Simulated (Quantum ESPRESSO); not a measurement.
# SnS2 (Berndtite-2T) (P-3m1) in Quantum ESPRESSO: notebook

One crystal, SnS2 (Berndtite-2T), is run at these levels: PBEsol; tasks: single point.

Program: Quantum ESPRESSO 7.5. These are calculated values, not measurements. Logs are shortened: lines on timing, memory, paths and dates and some standing lists are left out, and cuts for length are marked.

## 1. Starting point

The structure is trigonal, space group P-3m1 (No. 164). The conventional cell has a = 3.639 Å, b = 3.639 Å, c = 5.868 Å, α = 90.00°, β = 90.00°, γ = 120.00°. Around Sn (site symmetry -3m) lie 6 S at 2.56 Å. S (site symmetry 3m) has 3 Sn at 2.56 Å as nearest neighbours.

## 2. Single point, PBEsol (volume scaled by 0.96)

The input, scf.in:

```
&CONTROL
  calculation = 'scf'
  prefix = 'pwscf'
  outdir = './tmp'
  pseudo_dir = './pseudo'
/
&SYSTEM
  ibrav = 0
  nat = 3
  ntyp = 2
  ecutwfc = 72
  nbnd = 20
  occupations = 'smearing'
  smearing = 'fd'
  degauss = 0.00367493
  force_symmorphic = .true.
/
&ELECTRONS
  conv_thr = 6d-10
  electron_maxstep = 120
  mixing_beta = 0.5
/
ATOMIC_SPECIES
Sn   118.7100 Sn.upf
S     32.0600 S.upf
CELL_PARAMETERS angstrom
   3.5898182954    0.0000000000    0.0000000000
  -1.7949091477    3.1088738388    0.0000000000
   0.0000000000    0.0000000000    5.7886929809
ATOMIC_POSITIONS crystal
Sn     0.0000000000    0.0000000000    0.0000000000
S      0.6666666667    0.3333333333    0.7500000000
S      0.3333333333    0.6666666667    0.2500000000
K_POINTS automatic
12 12 6 0 0 0
```

The input, nscf.in:

```
&CONTROL
  calculation = 'nscf'
  prefix = 'pwscf'
  outdir = './tmp'
  pseudo_dir = './pseudo'
/
&SYSTEM
  ibrav = 0
  nat = 3
  ntyp = 2
  ecutwfc = 72
  nbnd = 93
  occupations = 'fixed'
  force_symmorphic = .true.
/
&ELECTRONS
  conv_thr = 1d-08
  diago_full_acc = .true.
  diago_thr_init = 1d-06
/
ATOMIC_SPECIES
Sn   118.7100 Sn.upf
S     32.0600 S.upf
CELL_PARAMETERS angstrom
   3.5898182954    0.0000000000    0.0000000000
  -1.7949091477    3.1088738388    0.0000000000
   0.0000000000    0.0000000000    5.7886929809
ATOMIC_POSITIONS crystal
Sn     0.0000000000    0.0000000000    0.0000000000
S      0.6666666667    0.3333333333    0.7500000000
S      0.3333333333    0.6666666667    0.2500000000
K_POINTS automatic
3 3 2 0 0 0
```

Potentials or basis: PseudoDojo 0.4.1 SR PBEsol standard.

Started as:

```console
$ OMP_NUM_THREADS=1 pw.x -in scf.in > scf.out
$ OMP_NUM_THREADS=1 pw.x -in nscf.in > nscf.out
```

scf.out:

```text
This program is part of the open-source Quantum ESPRESSO suite
     for quantum simulation of materials; please cite
[... 9 lines left out ...]
     --------------------
     sticks:   dense  smooth     PW     G-vecs:    dense   smooth      PW
     Sum         913     913    265                35999    35999    5659

     Using Slab Decomposition

     bravais-lattice index     =            0
     lattice parameter (alat)  =       6.7838  a.u.
     unit-cell volume          =     435.9661 (a.u.)^3
     number of atoms/cell      =            3
     number of atomic types    =            2
     number of electrons       =        26.00
     number of Kohn-Sham states=           20
     kinetic-energy cutoff     =      72.0000  Ry
     charge density cutoff     =     288.0000  Ry
     scf convergence threshold =      6.0E-10
     mixing beta               =       0.5000
     number of iterations used =            8  plain     mixing
     Exchange-correlation= PBESOL
                           (   1   4  10   8   0   0   0)

     celldm(1)=   6.783773  celldm(2)=   0.000000  celldm(3)=   0.000000
     celldm(4)=   0.000000  celldm(5)=   0.000000  celldm(6)=   0.000000

     crystal axes: (cart. coord. in units of alat)
               a(1) = (   1.000000   0.000000   0.000000 )
               a(2) = (  -0.500000   0.866025   0.000000 )
               a(3) = (   0.000000   0.000000   1.612531 )

     reciprocal axes: (cart. coord. in units 2 pi/alat)
               b(1) = (  1.000000  0.577350 -0.000000 )
               b(2) = (  0.000000  1.154701  0.000000 )
               b(3) = (  0.000000 -0.000000  0.620143 )

     PseudoPot. # 1 for Sn read from file:
     Sn.upf
     Pseudo is Norm-conserving + core correction, Zval = 14.0
     Generated using ONCVPSP code by D. R. Hamann
     Using radial grid of 1628 points,  6 beta functions with:
                l(1) =   0
                l(2) =   0
                l(3) =   1
                l(4) =   1
                l(5) =   2
                l(6) =   2

     PseudoPot. # 2 for S  read from file:
     S.upf
     Pseudo is Norm-conserving + core correction, Zval =  6.0
     Generated using ONCVPSP code by D. R. Hamann
     Using radial grid of 1146 points,  6 beta functions with:
                l(1) =   0
                l(2) =   0
                l(3) =   1
                l(4) =   1
                l(5) =   2
                l(6) =   2

     atomic species   valence    mass     pseudopotential
     Sn               14.00   118.71000     Sn( 1.00)
     S                 6.00    32.06000     S ( 1.00)

     12 Sym. Ops., with inversion, found

   Cartesian axes

     site n.     atom                  positions (alat units)
         1        Sn     tau(   1) = (   0.0000000   0.0000000   0.0000000  )
         2        S      tau(   2) = (   0.5000000   0.2886751   1.2093982  )
         3        S      tau(   3) = (  -0.0000000   0.5773503   0.4031327  )

     number of k points=   100  Fermi-Dirac smearing, width (Ry)=  0.0037

     Number of k-points >= 100: set verbosity='high' to print them.

     Dense  grid:    35999 G-vectors     FFT dimensions: (  40,  40,  60)

     Initial potential from superposition of free atoms

     starting charge      25.9985, renormalised to      26.0000
     Starting wfcs are   17 randomized atomic wfcs +    3 random wfcs

     Self-consistent Calculation

     iteration #  1     ecut=    72.00 Ry     beta= 0.50
     Davidson diagonalization with overlap
     ethr =  1.00E-02,  avg # of iterations =  5.3

     Threshold (ethr) on eigenvalues was too large:
     Diagonalizing with lowered threshold

     Davidson diagonalization with overlap
     ethr =  4.39E-04,  avg # of iterations =  3.2

     total energy              =    -201.38926414 Ry
     estimated scf accuracy    <       0.11365874 Ry

     iteration #  2     ecut=    72.00 Ry     beta= 0.50
     Davidson diagonalization with overlap
     ethr =  4.37E-04,  avg # of iterations =  2.0

     total energy              =    -201.41005538 Ry
     estimated scf accuracy    <       0.01805970 Ry

     iteration #  3     ecut=    72.00 Ry     beta= 0.50
     Davidson diagonalization with overlap
     ethr =  6.95E-05,  avg # of iterations =  4.4

     total energy              =    -201.41385549 Ry
     estimated scf accuracy    <       0.00314937 Ry

     iteration #  4     ecut=    72.00 Ry     beta= 0.50
     Davidson diagonalization with overlap
     ethr =  1.21E-05,  avg # of iterations =  3.7

     total energy              =    -201.41420712 Ry
     estimated scf accuracy    <       0.00031937 Ry

     iteration #  5     ecut=    72.00 Ry     beta= 0.50
     Davidson diagonalization with overlap
     ethr =  1.23E-06,  avg # of iterations =  4.2

     total energy              =    -201.41422114 Ry
     estimated scf accuracy    <       0.00000674 Ry

     iteration #  6     ecut=    72.00 Ry     beta= 0.50
     Davidson diagonalization with overlap
     ethr =  2.59E-08,  avg # of iterations =  3.1

     total energy              =    -201.41422420 Ry
     estimated scf accuracy    <       0.00000038 Ry

     iteration #  7     ecut=    72.00 Ry     beta= 0.50
     Davidson diagonalization with overlap
     ethr =  1.47E-09,  avg # of iterations =  3.0

     total energy              =    -201.41422429 Ry
     estimated scf accuracy    <       0.00000006 Ry

     iteration #  8     ecut=    72.00 Ry     beta= 0.50
     Davidson diagonalization with overlap
     ethr =  2.39E-10,  avg # of iterations =  2.4

     total energy              =    -201.41422431 Ry
     estimated scf accuracy    <       0.00000002 Ry

     iteration #  9     ecut=    72.00 Ry     beta= 0.50
     Davidson diagonalization with overlap
     ethr =  7.36E-11,  avg # of iterations =  2.0

     total energy              =    -201.41422431 Ry
     estimated scf accuracy    <          6.7E-10 Ry

     iteration # 10     ecut=    72.00 Ry     beta= 0.50
     Davidson diagonalization with overlap
     ethr =  2.60E-12,  avg # of iterations =  3.1

     End of self-consistent calculation

     Number of k-points >= 100: set verbosity='high' to print the bands.

     the Fermi energy is     8.0133 ev

!    total energy              =    -201.41422431 Ry
     estimated scf accuracy    <          2.7E-11 Ry
     smearing contrib. (-TS)   =      -0.00000000 Ry
     internal energy E=F+TS    =    -201.41422430 Ry

     The total energy is F=E-TS. E is the sum of the following terms:
     one-electron contribution =     -81.55786378 Ry
     hartree contribution      =      55.72778653 Ry
     xc contribution           =     -56.40067475 Ry
     ewald contribution        =    -119.18347231 Ry

     convergence has been achieved in  10 iterations

=------------------------------------------------------------------------------=
   JOB DONE.
=------------------------------------------------------------------------------=
```

nscf.out:

```text
This program is part of the open-source Quantum ESPRESSO suite
     for quantum simulation of materials; please cite
         "P. Giannozzi et al., J. Phys.:Condens. Matter 21 395502 (2009);
         "P. Giannozzi et al., J. Phys.:Condens. Matter 29 465901 (2017);
         "P. Giannozzi et al., J. Chem. Phys. 152 154105 (2020);
[... 184 lines left out ...]
    55.0448  55.0448  57.0404  57.9247  57.9247  60.4663  60.6526  61.0361
    61.0361  61.8614  61.8614  62.5337  62.6109  62.6109  63.2212  64.3577
    64.3577  65.1981  65.1981  66.2296  66.4618

     highest occupied, lowest unoccupied level (ev):     7.3066    9.2151

=------------------------------------------------------------------------------=
   JOB DONE.
=------------------------------------------------------------------------------=
```

Wall time 2.8 min (1 thread of Arm Neoverse V1, shared host); peak memory 0.2 GiB.

Results:

```
Band gap on the k mesh, mean-field level : 1.91 eV, indirect (least direct gap 2.10 eV)
```

Caveat: the k mesh is coarse (spacing up to 0.67 Å⁻¹), so the values aren't converged; spin-orbit coupling is left out, which moves the levels of the heavy elements; an odd mesh through Γ misses points on the zone boundary, where band edges often lie.

## 3. Single point, PBEsol

Edit scf.in of step 2 so:

```diff
@@ -26,5 +26,5 @@
 CELL_PARAMETERS angstrom
-   3.5898182954    0.0000000000    0.0000000000
-  -1.7949091477    3.1088738388    0.0000000000
-   0.0000000000    0.0000000000    5.7886929809
+   3.6390000000    0.0000000000    0.0000000000
+  -1.8195000000    3.1514664444    0.0000000000
+   0.0000000000    0.0000000000    5.8680000000
 ATOMIC_POSITIONS crystal
```

Edit nscf.in of step 2 so:

```diff
@@ -24,5 +24,5 @@
 CELL_PARAMETERS angstrom
-   3.5898182954    0.0000000000    0.0000000000
-  -1.7949091477    3.1088738388    0.0000000000
-   0.0000000000    0.0000000000    5.7886929809
+   3.6390000000    0.0000000000    0.0000000000
+  -1.8195000000    3.1514664444    0.0000000000
+   0.0000000000    0.0000000000    5.8680000000
 ATOMIC_POSITIONS crystal
```

Potentials or basis: PseudoDojo 0.4.1 SR PBEsol standard.

Started as:

```console
$ OMP_NUM_THREADS=1 pw.x -in scf.in > scf.out
$ OMP_NUM_THREADS=1 pw.x -in nscf.in > nscf.out
```

scf.out:

```text
This program is part of the open-source Quantum ESPRESSO suite
     for quantum simulation of materials; please cite
[... 9 lines left out ...]
     --------------------
     sticks:   dense  smooth     PW     G-vecs:    dense   smooth      PW
     Sum         931     931    271                37493    37493    5823

     Using Slab Decomposition

     bravais-lattice index     =            0
     lattice parameter (alat)  =       6.8767  a.u.
     unit-cell volume          =     454.1313 (a.u.)^3
     number of atoms/cell      =            3
     number of atomic types    =            2
     number of electrons       =        26.00
     number of Kohn-Sham states=           20
     kinetic-energy cutoff     =      72.0000  Ry
     charge density cutoff     =     288.0000  Ry
     scf convergence threshold =      6.0E-10
     mixing beta               =       0.5000
     number of iterations used =            8  plain     mixing
     Exchange-correlation= PBESOL
                           (   1   4  10   8   0   0   0)

     celldm(1)=   6.876713  celldm(2)=   0.000000  celldm(3)=   0.000000
     celldm(4)=   0.000000  celldm(5)=   0.000000  celldm(6)=   0.000000

     crystal axes: (cart. coord. in units of alat)
               a(1) = (   1.000000   0.000000   0.000000 )
               a(2) = (  -0.500000   0.866025   0.000000 )
               a(3) = (   0.000000   0.000000   1.612531 )

     reciprocal axes: (cart. coord. in units 2 pi/alat)
               b(1) = (  1.000000  0.577350 -0.000000 )
               b(2) = (  0.000000  1.154701  0.000000 )
               b(3) = (  0.000000 -0.000000  0.620143 )

     PseudoPot. # 1 for Sn read from file:
     Sn.upf
     Pseudo is Norm-conserving + core correction, Zval = 14.0
     Generated using ONCVPSP code by D. R. Hamann
     Using radial grid of 1628 points,  6 beta functions with:
                l(1) =   0
                l(2) =   0
                l(3) =   1
                l(4) =   1
                l(5) =   2
                l(6) =   2

     PseudoPot. # 2 for S  read from file:
     S.upf
     Pseudo is Norm-conserving + core correction, Zval =  6.0
     Generated using ONCVPSP code by D. R. Hamann
     Using radial grid of 1146 points,  6 beta functions with:
                l(1) =   0
                l(2) =   0
                l(3) =   1
                l(4) =   1
                l(5) =   2
                l(6) =   2

     atomic species   valence    mass     pseudopotential
     Sn               14.00   118.71000     Sn( 1.00)
     S                 6.00    32.06000     S ( 1.00)

     12 Sym. Ops., with inversion, found

   Cartesian axes

     site n.     atom                  positions (alat units)
         1        Sn     tau(   1) = (   0.0000000   0.0000000   0.0000000  )
         2        S      tau(   2) = (   0.5000000   0.2886751   1.2093982  )
         3        S      tau(   3) = (  -0.0000000   0.5773503   0.4031327  )

     number of k points=   100  Fermi-Dirac smearing, width (Ry)=  0.0037

     Number of k-points >= 100: set verbosity='high' to print them.

     Dense  grid:    37493 G-vectors     FFT dimensions: (  40,  40,  60)

     Initial potential from superposition of free atoms

     starting charge      25.9985, renormalised to      26.0000
     Starting wfcs are   17 randomized atomic wfcs +    3 random wfcs

     Self-consistent Calculation

     iteration #  1     ecut=    72.00 Ry     beta= 0.50
     Davidson diagonalization with overlap
     ethr =  1.00E-02,  avg # of iterations =  5.4

     Threshold (ethr) on eigenvalues was too large:
     Diagonalizing with lowered threshold

     Davidson diagonalization with overlap
     ethr =  4.44E-04,  avg # of iterations =  3.0

     total energy              =    -201.39152895 Ry
     estimated scf accuracy    <       0.11462652 Ry

     iteration #  2     ecut=    72.00 Ry     beta= 0.50
     Davidson diagonalization with overlap
     ethr =  4.41E-04,  avg # of iterations =  2.2
[... 50 lines left out ...]
     total energy              =    -201.41833716 Ry
     estimated scf accuracy    <          1.1E-09 Ry

     iteration # 10     ecut=    72.00 Ry     beta= 0.50
     Davidson diagonalization with overlap
     ethr =  4.18E-12,  avg # of iterations =  2.5

     End of self-consistent calculation

     Number of k-points >= 100: set verbosity='high' to print the bands.

     the Fermi energy is     7.4112 ev

!    total energy              =    -201.41833716 Ry
     estimated scf accuracy    <          3.3E-11 Ry
     smearing contrib. (-TS)   =      -0.00000001 Ry
     internal energy E=F+TS    =    -201.41833715 Ry

     The total energy is F=E-TS. E is the sum of the following terms:
     one-electron contribution =     -83.94603881 Ry
     hartree contribution      =      56.42249716 Ry
     xc contribution           =     -56.32210811 Ry
     ewald contribution        =    -117.57268739 Ry

     convergence has been achieved in  10 iterations

=------------------------------------------------------------------------------=
   JOB DONE.
=------------------------------------------------------------------------------=
```

Wall time 2.8 min (1 thread of Arm Neoverse V1, shared host); peak memory 0.2 GiB.

Results:

```
Band gap on the k mesh, mean-field level : 1.81 eV, indirect (least direct gap 1.85 eV)
```

Caveat: the k mesh is coarse (spacing up to 0.66 Å⁻¹), so the values aren't converged; spin-orbit coupling is left out, which moves the levels of the heavy elements; an odd mesh through Γ misses points on the zone boundary, where band edges often lie.

[end of part 1 of 2]
